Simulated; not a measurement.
Runs of the program on NiO2. It takes space group C2/m (No. 12, monoclinic). The conventional cell has a = 4.875 Å, b = 2.814 Å, c = 4.802 Å, α = 90.00°, β = 109.55°, γ = 90.00°. Around Ni (site symmetry 2/m) lie 6 O at 1.92 to 1.95 Å. Around O (site symmetry m) lie 3 Ni at 1.92 to 1.95 Å.

```csv
task,level,cell,cutoff (eV),points for each segment of the path,gap on the mesh (eV),pressure (GPa),moment (μB),largest force (eV/Å)
band structure,LDA,as given,420,14,0.60,(a),0.00,(b)
single point,PBEsol,"atoms moved at random, drawn with an rms of 0.05 Å",420,-,0.60,-20.4,0.00,2.71
single point,PBEsol,as given,420,-,0.67,-17.4,0.00,2.12
band structure,r2SCAN,as given,500,14,1.14,-18.4,0.00,2.23
band structure,PBEsol,as given,420,14,0.67,-17.4,0.00,2.12
```

Alike in all rows: potentials or basis built-in PAW; spin collinear, ferromagnetic start; k mesh 11 × 11 × 6; smearing fermi-dirac 0.05 eV.

Fill in the values left out.

(a) -23.9; (b) 2.44.

Caveats: the PAW data sets come from PBE, with cores solved anew for the run's functional, which leaves a small shift of forces and pressure; the starting moments weren't kept; forces of over 1 eV/Å show positions far from the minimum, so gaps and moduli don't describe the material at rest (some runs); odd divisions of the mesh miss points on the zone boundary, where band edges often lie, so the gap on the mesh can be too wide (some runs); so large a pressure means that the cell lies far from this level's equilibrium, or that cutoff or potentials fall short (some runs); the magnetic or orbital state may not be the lowest (some runs).

A k mesh can miss the band edges.

Wall time of the runs with 3 atoms in the input: LDA band structure, 22 s on one thread; PBEsol band structure, 28 s on one thread; r2SCAN band structure, 31 s on 2 threads; PBEsol single point (2 runs), 18 to 59 s each on one thread. They ran on Intel Xeon Platinum 8375C (Ice Lake) or Intel Xeon at 2.3 GHz. Each time covers all that its run computed. The hosts were shared with other jobs. The program was a development build.
